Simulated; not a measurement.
# AlGaN2: the change of energy change and pressure with displacement

All results are calculated. All atoms of one element of a crystal moved along a line, all else fixed, by plane-wave density functional theory with PAW datasets, free energies less that of the undisturbed cell, pressure positive in compression; scalar-relativistic.

The cell before atoms are moved (space group P3m1, No. 156):
```
AlGaN2
1.0
      3.1722     0.0000     0.0000
     -1.5861     2.7472     0.0000
      0.0000     0.0000     5.1428
Al Ga N
1 1 2
Direct
  0.00000 0.00000 0.99930
  0.66670 0.33330 0.49730
  0.66670 0.33330 0.11170
  0.00000 0.00000 0.62820
```

Settings of every row: functional PBE; dispersion none; spin none; wave cutoff 420 eV; k mesh 12x12x6; occupations gaussian; smearing width 0.05 eV; k shift 0x0x0; start relaxed; moved element Ga; direction 0.57735, 0.57735, 0.57735 Cartesian unit vector.

Limits: the cell comes from a prototype or a list of computed structures and needn't be the stable phase.

| row | displacement (Å) | energy change (eV a cell) | pressure (GPa) | force along direction (eV/Å summed over the moved atoms) |
| --- | --- | --- | --- | --- |
| 1 | -0.3 | 0.6331 | 4.154 | 4.0573 |
| 2 | -0.225 | 0.3625 | 2.316 | 3.1447 |
| 3 | -0.15 | 0.1634 | 0.975 | 2.1511 |
| 4 | -0.075 | 0.0413 | 0.19 | 1.0966 |
| 5 | 0 | 0 | 0.005 | -0.0004 |
| 6 | 0.075 | 0.0421 | 0.45 | -1.1246 |
| 7 | 0.15 | ? | ? | ? |
| 8 | 0.225 | 0.3817 | 3.279 | -3.4059 |
| 9 | 0.2625 | 0.5201 | 4.389 | -3.9756 |
| 10 | 0.3 | 0.6798 | 5.656 | -4.5425 |

Question: what energy change and pressure should row 7 give?

Worked fit of energy change. Take t = displacement, in Å. The shown rows have t = -0.3, -0.225, -0.15, -0.075, 0, 0.075, 0.225, 0.2625, 0.3. Least squares give energy change = 0.00242 + 0.05991 × t + 7.2818 × t² eV a cell; a straight line predicts inner rows, each left out in turn, worse (root mean square 0.24 against 0.0054 eV a cell). The rows lie off it by -0.0067, 0.0049, 0.0061, 0.0024, -0.0024, -0.0058, -0.0028, 0.0002, 0.0040 (root mean square 0.0044 eV a cell). The withheld row has t = 0.15, so the fit gives 0.00242 + 0.05991 × (0.15) + 7.2818 × (0.15)² = 0.1752 eV a cell.

The calculation gave 0.1691 eV a cell. The fit lies 0.0061 eV a cell (3.6 % of the value, 0.9 % of the column's range) above it; its largest miss of a shown row is 0.0067 eV a cell.

Worked fit of pressure. Take t = displacement, in Å. The shown rows have t = -0.3, -0.225, -0.15, -0.075, 0, 0.075, 0.225, 0.2625, 0.3. Least squares give pressure = 0.0334 + 2.3175 × t + 54.317 × t² GPa; a straight line predicts inner rows, each left out in turn, worse (root mean square 1.8 against 0.059 GPa). The rows lie off it by -0.073, 0.054, 0.067, 0.025, -0.028, -0.063, -0.026, 0.004, 0.039 (root mean square 0.048 GPa). The withheld row has t = 0.15, so the fit gives 0.0334 + 2.3175 × (0.15) + 54.317 × (0.15)² = 1.603 GPa.

The calculation gave 1.54 GPa. The fit lies 0.063 GPa (4.1 % of the value, 1.1 % of the column's range) above it; its largest miss of a shown row is 0.073 GPa.

The other values of row 7: force along direction -2.2633 eV/Å summed over the moved atoms.
